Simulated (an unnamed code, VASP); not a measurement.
**Cross-check of PC63 (substitutional P in diamond) between VASP and the unnamed code**

Aim: how closely do two programs agree when they are given the same cell, functional and k mesh? Of the first pair: The cell is taken from a series of runs on this material, whose earlier steps may have relaxed, scaled, displaced or heated it; both programs get it as it stands.

Main program and level: unnamed code; plane waves, with VASP 6.6.1 beside it; PBE.

### Step 1. The structure

The cell holds 64 atoms: 63 C and 1 P. Its edges and angles: a = 7.133 Å, b = 7.133 Å, c = 7.133 Å, α = 90.0°, β = 90.0°, γ = 90.0°. It derives from C (C (Fd-3m)). Nearest the centre at fractional (0.375, 0.375, 0.375): P64 at 0.01 Å, C41 at 1.69 Å, C26 at 1.70 Å, C48 at 1.70 Å, C4 at 1.71 Å, C14 at 2.55 Å, C36 at 2.56 Å, C45 at 2.56 Å. The cell carries charge +1.

### Step 2. The unnamed code: single point, PBE, pair 1

The unnamed code runs on its default PAW (the set named soft_2) files.

With cell and atoms fixed, the geometry can't cause a difference; cores, projectors, grids and the points listed under the comparison can.

File input.yaml:

```yaml
crystal:
  lattice:
    - [7.13348, 0.0, 0.0]
    - [0.0, 7.13348, 0.0]
    - [0.0, 0.0, 7.13348]
  atoms:
    - { symbol: C, position: [-0.0027002, -0.001273028, 0.248589762] }
    - { symbol: C, position: [-0.002697726, 0.250399159, -0.003084799] }
    - { symbol: C, position: [0.24897526, -0.001280015, -0.003089676] }
    - { symbol: C, position: [0.23661359, 0.238042502, 0.236234442] }
    - { symbol: C, position: [0.120362504, 0.121798542, 0.373562002] }
    - { symbol: C, position: [0.120365176, 0.375372467, 0.119982942] }
    - { symbol: C, position: [0.373945261, 0.12179695, 0.119983906] }
    - { symbol: P, position: [0.374230714, 0.375659336, 0.373847166] }
    - { symbol: C, position: [-0.000815432, 0.000612157, 0.748798829] }
    - { symbol: C, position: [-0.001777846, 0.25047195, 0.498974919] }
    - { symbol: C, position: [0.249049245, -0.000347744, 0.49896984] }
    - { symbol: C, position: [0.249064508, 0.250491975, 0.749829002] }
    - { symbol: C, position: [0.124006933, 0.125435788, 0.873659695] }
    - { symbol: C, position: [0.120483508, 0.376279258, 0.62806159] }
    - { symbol: C, position: [0.374842332, 0.121918454, 0.62806415] }
    - { symbol: C, position: [0.374463285, 0.375892975, 0.874055023] }
    - { symbol: C, position: [-0.001778312, 0.500785505, 0.248658351] }
    - { symbol: C, position: [-0.000816446, 0.750609546, -0.001198161] }
    - { symbol: C, position: [0.249043728, 0.500781469, -0.002164015] }
    - { symbol: C, position: [0.249064501, 0.751641161, 0.248681608] }
    - { symbol: C, position: [0.120484401, 0.629874429, 0.374461579] }
    - { symbol: C, position: [0.124003144, 0.875476406, 0.123623298] }
    - { symbol: C, position: [0.374833345, 0.629876761, 0.120098867] }
    - { symbol: C, position: [0.374462596, 0.875870062, 0.374077257] }
    - { symbol: C, position: [-0.002596976, 0.500670344, 0.750709024] }
    - { symbol: C, position: [-0.002591694, 0.752519749, 0.498859167] }
    - { symbol: C, position: [0.237104411, 0.513030983, 0.511219772] }
    - { symbol: C, position: [0.24912486, 0.752514039, 0.750704131] }
    - { symbol: C, position: [0.124085973, 0.626260758, 0.87436748] }
    - { symbol: C, position: [0.124089085, 0.876186314, 0.624447166] }
    - { symbol: C, position: [0.374374268, 0.629906417, 0.628087271] }
    - { symbol: C, position: [0.374528212, 0.875882238, 0.874069002] }
    - { symbol: C, position: [0.499357285, -0.00034765, 0.248660659] }
    - { symbol: C, position: [0.499356063, 0.250469702, -0.002155652] }
    - { symbol: C, position: [0.749185794, 0.000607637, -0.001200182] }
    - { symbol: C, position: [0.750211564, 0.250492448, 0.248682582] }
    - { symbol: C, position: [0.628449968, 0.121910948, 0.374455016] }
    - { symbol: C, position: [0.628446409, 0.376264308, 0.120098519] }
    - { symbol: C, position: [0.874043115, 0.125438755, 0.123622749] }
    - { symbol: C, position: [0.874433088, 0.375891883, 0.374076734] }
    - { symbol: C, position: [0.499239405, -0.001168985, 0.750709336] }
    - { symbol: C, position: [0.511597518, 0.238536408, 0.511206637] }
    - { symbol: C, position: [0.751103743, -0.00117456, 0.498857075] }
    - { symbol: C, position: [0.751084879, 0.250558707, 0.750703652] }
    - { symbol: C, position: [0.624832427, 0.125517709, 0.874372799] }
    - { symbol: C, position: [0.628469511, 0.375812665, 0.6280878] }
    - { symbol: C, position: [0.874754977, 0.125519552, 0.624450463] }
    - { symbol: C, position: [0.874457147, 0.375961377, 0.874068124] }
    - { symbol: C, position: [0.51159117, 0.513019137, 0.236719036] }
    - { symbol: C, position: [0.499243436, 0.752516055, -0.002977567] }
    - { symbol: C, position: [0.751101075, 0.500664696, -0.002983191] }
    - { symbol: C, position: [0.751085528, 0.752512812, 0.248750643] }
    - { symbol: C, position: [0.628467058, 0.629903013, 0.37399391] }
    - { symbol: C, position: [0.624830884, 0.876184843, 0.123704026] }
    - { symbol: C, position: [0.874750584, 0.626264762, 0.123704035] }
    - { symbol: C, position: [0.874456933, 0.875881641, 0.374143369] }
    - { symbol: C, position: [0.499510835, 0.500936843, 0.749984442] }
    - { symbol: C, position: [0.49951431, 0.751795125, 0.499128555] }
    - { symbol: C, position: [0.750367186, 0.500934963, 0.499123752] }
    - { symbol: C, position: [0.749283549, 0.750709096, 0.748901498] }
    - { symbol: C, position: [0.624929652, 0.626358287, 0.873867773] }
    - { symbol: C, position: [0.62493023, 0.875683027, 0.624545687] }
    - { symbol: C, position: [0.874250969, 0.626358103, 0.6245405] }
    - { symbol: C, position: [0.874467051, 0.875897765, 0.874083085] }
  host:
    repeats: [2, 2, 2]
    atoms:
      - { symbol: C, position: [0.0, 0.0, 0.5] }
      - { symbol: C, position: [0.0, 0.5, 0.0] }
      # ... 6 more atoms of the perfect host
total_charge: 1
basis:
  ecutwfc: 420
  xc_grid: 2
hamiltonian:
  xc: pbe
kpoints:
  mp_grid: { grid: [2, 2, 2], shift: [0.5, 0.5, 0.5] }
scf:
  occupations: { method: fermi_dirac, width: 0.01 }
  max_iter: 120
output:
  forces: true
  charged_corrections:
    epsilon: 5.84
    static_epsilon: 5.84
    defect_position: [0.375, 0.375, 0.375]
  eigenvalues: true
checkpoint:
  read: "../relax0.run"
  write: "../point0.run"
  compress: false
  write_wavefunctions: true
  write_every: 100000
```

Launch:

```
dft run input.yaml --threads 2 --pin off --max-ram 3768MiB --backend cpu --events-out ev --progress --plain --runs-dir out
```

Numbers of over 12 decimals in the logs are rounded to 6 here.

The program printed:

```text
Warning: at least one further symmetry operation maps every atom of the structure, as the run holds it, onto an atom to within 1.14e-5 (fractional), and is not used: to satisfy it, and what else the atoms miss by up to 2.00e-5, twice crystal.symmetry.tolerance (1.0e-5), an atom would have to move by the tolerance or more, and atoms are only ever moved by less. The run uses 1 unitary operations. The run imposes no operation that its atoms and lattice do not hold. Figures that only the operations left out would make equal are not made equal, and some can differ by far more than the structure misses those operations by: [rest of the remark cut]
Engine: dft, aarch64-unknown-linux-gnu
Pseudopotentials: kind: paw
Pseudopotential: C, paw, valence charge 4, recommended cutoff 420 eV (normal), C.paw
Pseudopotential: P, paw, valence charge 5, recommended cutoff 420 eV (normal), P.paw
Functional definition: PBE
  parameter kappa = 0.804
  parameter beta = 0.066725
  exchange = pbe_x(kappa = kappa, mu = beta*pi^2/3)
  correlation = pbe_c(beta = beta)
Crystal: 64 atoms, lattice volume = 362.998 Å³
Basis set: ecut = 420 eV, 7123 PW (Γ), exchange–correlation on 96×96×96 points (8 copies of the dense FFT grid, shifted against one another)
Bands: 192, of which v1, the nominal top of the filled ones, is band 128 counted from 1 (127 counted from 0)
Symmetry: 1 space group operations
Space group: P1 (ITA 1), of the structure as read, at distance tolerance 7.1e-5 Å
k-points: 4 of 8 (time reversal used)
Non-local potential: C, projectors of the file, l = 0: 2, l = 1: 2, l = 2: 1
Non-local potential: P, projectors of the file, l = 0: 2, l = 1: 2, l = 2: 2
PAW form: soft (Blöchl's): semilocal exchange-correlation on the pseudo side does not see the compensation charge
PAW one-centre angular grid: C, 110 points (default); XC on 64 Gauss nodes
PAW one-centre angular grid: P, 110 points (default); XC on 64 Gauss nodes
Initial density: read from a saved state, or passed on in memory by an earlier SCF of this step, an earlier step, the calling program or the single point that the run made first
Initial wavefunctions: pseudopotential atomic-orbital guess — the wavefunctions supplied were not used: k-point sampling differs
Functional: x = pbe(κ = 0.804, μ = 0.219515), c = pbe(β = 0.066725)
iter 1 solved again at ethr=7.37e-6 eV; its pass at ethr=3.10e-3 eV (dr2=1.89e-2 eV) is discarded
SCF iter   1: F=—  HF=-16567.444414 eV  |F-HF|=—  |Δ(HF+E_count)|=         —  Δρ=3.88e-3  dr2=1.84e-2  ethr=7.37e-6  ⟨swp⟩=6.0  Hψ=5457  notcnv=0
preconditioner: auto → Resta (q_TF=auto, 2.574 Å⁻¹)  ε∞=4.4  [insulator: Δε(μ)=5.048 eV  Ē_g=16.903 eV  σ=0.010 eV  W_gap=1.00  n_scr=92 (ndim 8)  ℏωp=31.2 eV  f_vac=0.000  D(μ)=0.00/eV (n_scr^D=0)  ε∞_Penn≈4.4]
SCF iter   2: F=—  HF=-16567.442622 eV  |F-HF|=—  |Δ(HF+E_count)|=   1.79e-3  Δρ=2.12e-3  dr2=5.61e-3  ethr=7.18e-6  ⟨swp⟩=1.0  Hψ=768  notcnv=0
SCF iter   3: F=—  HF=-16567.441957 eV  |F-HF|=—  |Δ(HF+E_count)|=   6.65e-4  Δρ=1.24e-4  dr2=3.87e-5  ethr=2.19e-6  ⟨swp⟩=1.0  Hψ=768  notcnv=0
SCF iter   4: F=—  HF=-16567.443999 eV  |F-HF|=—  |Δ(HF+E_count)|=   2.04e-3  Δρ=4.03e-5  dr2=3.85e-6  ethr=1.51e-8  ⟨swp⟩=2.0  Hψ=1197  notcnv=0
SCF iter   5: F=—  HF=-16567.444001 eV  |F-HF|=—  |Δ(HF+E_count)|=   2.17e-6  Δρ=8.66e-6  dr2=1.80e-7  ethr=1.50e-9  ⟨swp⟩=2.0  Hψ=1280  notcnv=0
SCF iter   6: F=-16567.444001 eV  HF=-16567.444001 eV  |F-HF|=1.68e-9  |Δ(HF+E_count)|=   2.40e-8  Δρ=2.01e-6  dr2=9.10e-9  ethr=3.91e-11  ⟨swp⟩=8.5  Hψ=2547  notcnv=0
SCF 1 converged in 6 iterations: F = -16567.444001 eV  dr2 = 9.10e-9
  greatest PAW one-centre occupation: 0.803 electrons in one spin orbital (limit 2), on the P atom at site 7 (counted from 0), in its partial waves of l = 0
SCF converged after 6 iterations
Free energy (F): -16567.444001 eV
Harris-Foulkes:  -16567.444001 eV  (|F-HF|=1.68e-9)
Internal energy: -16567.444001 eV  (E = F + TS)
E sigma→0 (E₀):  -16567.444001 eV
Fermi energy:    15.518236 eV
--- Per-component energies (eV) ---
  E_band       = 1171.335942
  E_kinetic    = 5898.287559
  E_local      = -3865.133669  (includes V_loc(G=0)·N_el)
  E_nonlocal   = 1715.549582
  E_hartree    = 860.937133
  E_xc         = -3130.202486
  E_vxc        = -3870.532486  (∫ρ·V_xc dr)
  E_paw        = -6821.652071  (= ΣΔE_a)
  E_vpaw       = -428.709625  (= ΣTr[D̂ρ^β])
  E_aug_tail   = 0.000547  (compensation charges beyond the density's cutoff)
[...]
atom  47  C     -0.05888547    -0.06768021    -0.06242694
  atom  48  C     -0.06609321    -0.10799603    -0.06581471
  atom  49  C      0.05946321     0.06053110     0.00426623
  atom  50  C      0.09116430     0.06447091     0.06081911
  atom  51  C      0.06016378     0.09361533     0.06267993
  atom  52  C      0.05511750     0.05660003     0.08314767
  atom  53  C     -0.04910939    -0.05171552    -0.10639458
  atom  54  C     -0.06160136    -0.06028377    -0.06619794
  atom  55  C     -0.05791213    -0.06377708    -0.06642167
  atom  56  C     -0.06570263    -0.06696244    -0.10541364
  atom  57  C      0.05492550     0.05716986     0.04618995
  atom  58  C      0.05393404     0.04771975     0.05496705
  atom  59  C      0.04584943     0.05746389     0.05593616
  atom  60  C      0.06536423     0.06665657     0.06462673
  atom  61  C     -0.06827010    -0.07006967    -0.06550120
  atom  62  C     -0.06818642    -0.06707881    -0.06858843
  atom  63  C     -0.06573306    -0.06902820    -0.06744507
  atom  64  C     -0.06317053    -0.06501947    -0.06366327
  max |Σ_I F_I| component: 1.46e-5 eV/Å
--- Charged-cell corrections in eV (Makov–Payne, q = +1.000 e, ε = 5.840) ---
  F (periodic)     = -16567.444001  (uncorrected; the corrections below are reported, never added to it)
  E_corr1          = +0.490357  (monopole, q²α_M/2εL)
  F Makov-Payne    = -16566.953644  (F + E_corr1; no measured alignment; for a localised charge, not one spread in a band: unchecked)
  no potential alignment in this run, which stands beside a crystal: run the host's input off dft write-host-input, and read the two finished runs by dft place-levels (neither reads a slab, a wire or a sheet, whose cell leaves a vacuum)
--- Band table (eV) ---
  k-point 0: bands = [... 124 lower, 11.7748, 11.7750, 12.9378, 12.9384, 18.0470, 18.0472, 18.0835, 18.6205, ... 60 higher]
  k-point 1: bands = [... 124 lower, 11.7957, 11.8112, 12.9322, 12.9948, 18.0523, 18.0557, 18.0841, 18.6160, ... 60 higher]
  k-point 2: bands = [... 124 lower, 11.7954, 11.8110, 12.9318, 12.9947, 18.0522, 18.0556, 18.0841, 18.6160, ... 60 higher]
  k-point 3: bands = [... 124 lower, 11.7957, 11.8112, 12.9323, 12.9948, 18.0523, 18.0557, 18.0841, 18.6161, ... 60 higher]
```

Elapsed: 25 s, on 2 threads of Arm Neoverse V2, shared host; peak memory 0.97 GiB.

(Continued in part 2 of 4.)

[Lines on the potential files, build, host, timing and source positions are cut from VASP's logs without a mark.]

[Logs are printed without paths, hosts, clocks, repeated set-up lines and the standing remarks that a program may print on its own settings, such as how far it seeks lower states.]

[Hosts, paths, dates, database ids (printed as entryN), source tags and the programs' standing remarks are cut or masked in the printed files.]

[VASP runs that did not converge can be left out without a line of their own.]
